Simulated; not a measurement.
LaSi3Rh:

```
La Rh Si
1.0
    -2.13487    2.13487    4.93463
     2.13487   -2.13487    4.93463
     2.13487    2.13487   -4.93463
La Rh Si
1 1 3
Direct
  0.99950 0.99950 0.00000
  0.65453 0.65453 0.00000
  0.76202 0.26202 0.50000
  0.26202 0.76202 0.50000
  0.41193 0.41193 0.00000
```

The cell is a database's computed one.

| Item | Value |
| --- | --- |
| Program | unnamed code |
| Task | single point |
| Functional | PBEsol |
| Potentials or basis | built-in PAW |
| Cutoff | 420 eV (not typed: the program's choice for these potentials) |
| k mesh | 9 × 9 × 9 |
| Occupations | fermi-dirac, width 0.05 eV |
| Spin | no spin polarisation |

On this cell: pressure -2.8 GPa; largest force 0.106 eV/Å; band gap on the k mesh none (metal or under the smearing width).

The same run follows on a disturbed copy (atoms moved at random, drawn with an rms of 0.05 Å):

```
CELL_PARAMETERS angstrom
-2.13487 2.13487 4.93463
2.13487 -2.13487 4.93463
2.13487 2.13487 -4.93463
ATOMIC_POSITIONS crystal
La 0.99815 0.99686 0.99927
Rh 0.65656 0.64676 0.99178
Si 0.75224 0.26284 0.50052
Si 0.27256 0.76130 0.50584
Si 0.41159 0.41169 0.00338
```

**Question.** What changes?

**Answer.** The energy (extrapolated to zero smearing) moves by +9.0 meV/atom; pressure -2.3 GPa; largest force 0.894 eV/Å; band gap on the k mesh none (metal or under the smearing width).

Forces on the atoms (eV/Å):
```
La   0.012  0.058  0.056
Rh   0.733  0.277 -0.429
Si  -0.667  0.097  0.324
Si   0.066 -0.376 -0.238
Si  -0.145 -0.056  0.288
```

Stress tensor (GPa, compression positive):
```
-1.46  0.01 -0.99
 0.01 -2.58 -0.27
-0.99 -0.27 -2.91
```

Caveats: the PAW data sets come from PBE, with cores solved anew for the run's functional, which leaves a small shift of forces and pressure.

Run times: of two timed runs behind this (PBEsol single point; inputs of 5 atoms), the shorter needed 6.3 s of wall time and the longer 23 s, on 2 threads of Intel Xeon 6975P-C (Granite Rapids). Launch command: `dft run input.yaml --threads 2 --pin off --max-ram 5632MiB --backend cpu --events-out ev --progress --plain --runs-dir out`. The hosts were shared, so the times are rough. The program was a development build.
